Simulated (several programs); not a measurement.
**Mg3ZnO4 (Cmmm) from semi-empirical methods to plane-wave DFT**

An 8-atom cell of Mg3ZnO4 (Cmmm) from a materials database, relaxed with r2SCAN in the unnamed code, was computed with several methods. Space group Cmmm (No. 65), orthorhombic; conventional cell a = 5.965 Å, b = 8.440 Å, c = 2.987 Å, 9.40 Å³ an atom. Mg is surrounded by 6 O at 2.09 Å; Mg is surrounded by 6 O at 2.11 Å; Zn is surrounded by 6 O at 2.13 Å; O is surrounded by 5 Mg at 2.09–2.11 Å and 1 Zn at 2.13 Å; O is surrounded by 4 Mg at 2.09–2.11 Å and 2 Zn at 2.13 Å. Spin-unpolarised throughout; all numbers are computed.

```cif
data_structure
_symmetry_space_group_name_H-M 'Cmmm'
_symmetry_Int_Tables_number 65
_cell_length_a 5.9652
_cell_length_b 8.4402
_cell_length_c 2.9872
_cell_angle_alpha 90.000
_cell_angle_beta 90.000
_cell_angle_gamma 90.000
_cell_volume 150.39
loop_
_atom_site_label
_atom_site_type_symbol
_atom_site_symmetry_multiplicity
_atom_site_Wyckoff_symbol
_atom_site_fract_x
_atom_site_fract_y
_atom_site_fract_z
_atom_site_occupancy
Mg1 Mg 2 b 0.50000 0.00000 0.00000 1
Mg2 Mg 4 f 0.25000 0.25000 0.50000 1
Zn1 Zn 2 a 0.00000 0.00000 0.00000 1
O1 O 4 i 0.50000 0.24736 0.00000 1
O2 O 4 h 0.74524 0.00000 0.50000 1
```

Gaps and times are for a single point on this cell; volume and bulk modulus come from each method's own relaxation or energy curve at fixed shape, which is too stiff where a cell has free coordinates or axes. Times are rough, from shared hosts (Arm Neoverse V1; Intel Xeon Processor @ 2.50GHz), and each method has its own mesh and cell size. A dagger marks a closed or tiny gap in a crystal that DFT finds insulating: a failure of the method or a wrong SCF state. A double dagger marks a value from a curve with shape and coordinates held. PM6 (MOPAC), PM7 (MOPAC), GFN1-xTB (tblite) treat a cluster of cells at its zone centre, which samples few k points: where these miss a band edge, the gap comes out too large for that reason alone. Gaps from k meshes are read at a limited set of points (mesh, symmetry points, PBE's band edges), so each method's own least gap may be somewhat smaller. xTB and the PM methods were fitted mostly to molecules, and can miss a solid's gap by electronvolts. Minimal bases can be far off for gaps. Times of the plane-wave rungs are withheld (a dash), since they come from other jobs, hosts and meshes; the meshes of hybrids and Hartree-Fock don't converge their gaps to the digits shown. GLLB-SC's gap includes the derivative discontinuity. d marks a direct gap, i an indirect one (no mark: not told apart), a dash a value that wasn't computed or didn't pass its checks.

```csv
method,kind,gap (eV),own volume (Å³/atom),bulk modulus (GPa),atoms computed,processor time
PBEsol,semilocal,–,9.44,–,8,–
"light PBE (260 eV, its own mesh)",light plane-wave,3.38 i,–,–,8,2 s
GFN1-xTB (tblite),tight binding,0.00†,–,–,cluster,–
PM7 (MOPAC),semi-empirical,3.00,–,–,cluster,–
PBE,semilocal,3.45 i,9.76,153‡,8,–
PM6 (MOPAC),semi-empirical,2.94,–,–,cluster,–
PBE/SZV (CP2K),small basis,1.63 i,–,–,8,–
r2SCAN,semilocal,4.21 i,9.40,173‡,8,–
PBE/DZVP (CP2K),small basis,3.29 i,–,–,8,–
GLLB-SC (GPAW),model potential,5.88,–,–,8,–
HSE06,hybrid,5.29 i,–,–,8,–
PBE0,hybrid,6.02 i,–,–,8,–
```

Against HSE06 (5.29 eV) and with closed or daggered gaps left aside, the nearest gap at the points sampled is that of GLLB-SC (GPAW) (+0.59 eV) and the farthest that of PBE/SZV (CP2K) (-3.67 eV). HSE06 is only a yardstick of convenience: for gaps this wide it usually falls short of measured ones, so a larger value can be the better one.

Volumes against r2SCAN's: PBEsol +0.4 %, PBE +3.8 %.

Runs without a result: GFN2-xTB (tblite) (single point).
